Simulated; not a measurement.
**Relaxation of SiO₂**

Computed with DFT LDA, scalar-relativistic, plane waves, PAW. (420 eV cutoff, 4×6×6 k-mesh, Gaussian smearing of 0.02 eV, no spin polarisation)

What was changed: biaxial strain in the a-b plane, c and atoms relaxed: -2.0 %.

Command:

```bash
dft run input.yaml --threads 2 --pin off --max-ram 5120MiB --backend cpu --events-out ev --progress --plain --runs-dir out
```

Input:

```yaml
crystal:
  lattice:
    - [8.0879259815, 0.0, 0.0]
    - [0.0, 4.2936612938, 2.4292180673]
    - [0.0, -4.3616527412, 2.5493934645]
  atoms:
    - { symbol: Si, position: [0.9376797641, 0.6686834427, 0.3399723069] }
    - { symbol: Si, position: [0.4375633164, 0.3401436572, 0.6692090444] }
    - { symbol: Si, position: [0.5623202359, 0.6686834427, 0.3399723069] }
    - { symbol: Si, position: [0.0624366836, 0.3401436572, 0.6692090444] }
    - { symbol: O, position: [0.0048598698, 0.611438311, 0.6068515347] }
    - { symbol: O, position: [0.5496542526, 0.0366861681, 0.4641933563] }
    - { symbol: O, position: [0.25, 0.2462070584, 0.5691552473] }
    - { symbol: O, position: [0.4547569822, 0.4661455824, 0.0324522354] }
    - { symbol: O, position: [0.75, 0.5616036091, 0.2594927873] }
    - { symbol: O, position: [0.0452430178, 0.4661455824, 0.0324522354] }
    - { symbol: O, position: [0.4951401302, 0.611438311, 0.6068515347] }
    - { symbol: O, position: [0.9503457474, 0.0366861681, 0.4641933563] }
basis:
  ecutwfc: 420
kpoints:
  mp_grid: { grid: [4, 6, 6] }
hamiltonian:
  xc: lda
scf:
  occupations: { method: gaussian, width: 0.02 }
output:
  forces: true
  stress: true
  eigenvalues: true
relax:
  adjacent_minimum: "off"
  f_tol: 0.008
  max_steps: 40
  cell: { stress_tol: 0.015, fix: [a, b, gamma] }
```

F is the free energy. Steps run on the plane waves of an earlier cell, but the last one, and at times one on the way, on a freshly chosen basis, so a repeated geometry can differ a little in energy. The held parts of the cell keep their stress, so P needn't end at zero.

Steps:

| step | F − F(1) (eV) | largest force component (eV/Å) | V (Å³/atom) | P (GPa) |
| --- | --- | --- | --- | --- |
| 1 | 0.0000 | 0.735 | 14.519 | 2.01 |
| 2 | -0.0207 | 0.455 | 14.490 | 2.01 |
| 3 | -0.0443 | 0.074 | 14.426 | 0.14 |
| 4 | -0.0481 | 0.004 | 14.409 | 0.99 |
| 5 | -0.0479 | 0.001 | 14.411 | 1.00 |
| 6 | -0.0428 | 0.001 | 14.411 | 0.95 |
| 7 | -0.0445 | 0.004 | 14.380 | 1.03 |
| 8 | -0.0442 | 0.000 | 14.388 | 0.98 |
| 9 | -0.0429 | 0.000 | 14.388 | 0.98 |

Relaxed structure:

```yaml
crystal:
  lattice:
    - [8.08793, 0.00000, 0.00000]
    - [0.00000, 4.31156, 2.39731]
    - [0.00000, -4.37981, 2.51587]
  atoms:
    - { symbol: Si, position: [0.93809, 0.66846, 0.33995] }
    - { symbol: Si, position: [0.43776, 0.34025, 0.66947] }
    - { symbol: Si, position: [0.56191, 0.66846, 0.33995] }
    - { symbol: Si, position: [0.06224, 0.34025, 0.66947] }
    - { symbol: O, position: [0.01024, 0.61776, 0.60810] }
    - { symbol: O, position: [0.55550, 0.04099, 0.46444] }
    - { symbol: O, position: [0.25000, 0.23224, 0.56537] }
    - { symbol: O, position: [0.45353, 0.46849, 0.03215] }
    - { symbol: O, position: [0.75000, 0.54985, 0.26040] }
    - { symbol: O, position: [0.04647, 0.46849, 0.03215] }
    - { symbol: O, position: [0.48976, 0.61776, 0.60810] }
    - { symbol: O, position: [0.94450, 0.04099, 0.46444] }
```

The structure is monoclinic, space group Pm (No. 6). Conventional cell: a = 4.914 Å, b = 8.088 Å, c = 4.933 Å, α = 90.00°, β = 118.28°, γ = 90.00°. Si (site symmetry 1) is surrounded by 4 O at 1.60 to 1.61 Å. Si (site symmetry 1) is surrounded by 4 O at 1.61 Å. O (site symmetry 1) has 2 Si at 1.61 Å as nearest neighbours. O (site symmetry 1) is surrounded by 2 Si at 1.61 Å. O (site symmetry m) is surrounded by 2 Si at 1.61 Å. O (site symmetry 1) is surrounded by 2 Si at 1.61 Å. O (site symmetry m) is surrounded by 2 Si at 1.60 Å.

The run converged. The run took 92 s on 2 threads of Intel(R) Xeon(R) 6975P-C (Granite Rapids), on a shared host, peak memory 0.67 GiB.